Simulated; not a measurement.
The system is In2Se3.

```
In Se
1.0
     3.97541    0.00000    0.00000
     1.98610    3.44403    0.00000
     0.01644    0.02833    9.86408
In Se
2 3
Direct
  0.66685 0.66583 0.18963
  0.33315 0.33417 0.81037
  0.66656 0.66882 0.67635
  0.33344 0.33118 0.32365
  0.00000 0.00000 0.00000
```

The cell comes from a database or a generator and needn't be the stable form of this composition.

Program: an electronic-structure code. Alike in all runs: task band structure; potentials or basis built-in PAW; no spin polarisation; cell as given; k mesh 8 × 8 × 3; smearing fermi-dirac 0.05 eV.

Question: Order these runs on this cell by their band gap on the k mesh, lowest first.
A. level PBEsol; cutoff (eV) 420
B. level LDA; cutoff (eV) 420
C. level r2SCAN; cutoff (eV) 500

Answer: B (metal), A (0.17 eV), C (0.52 eV).

Caveats: spin-orbit coupling is left out, which moves the levels of the heavy elements.

A k mesh can miss the band edges.

Wall time of the runs with 5 atoms in the input: PBEsol band structure, 34 s; LDA band structure, 42 s; r2SCAN band structure, 80 s. They ran on one thread of Intel Xeon at 2.3 GHz. Each time covers all that its run computed. The hosts were shared, and the program was a development build.
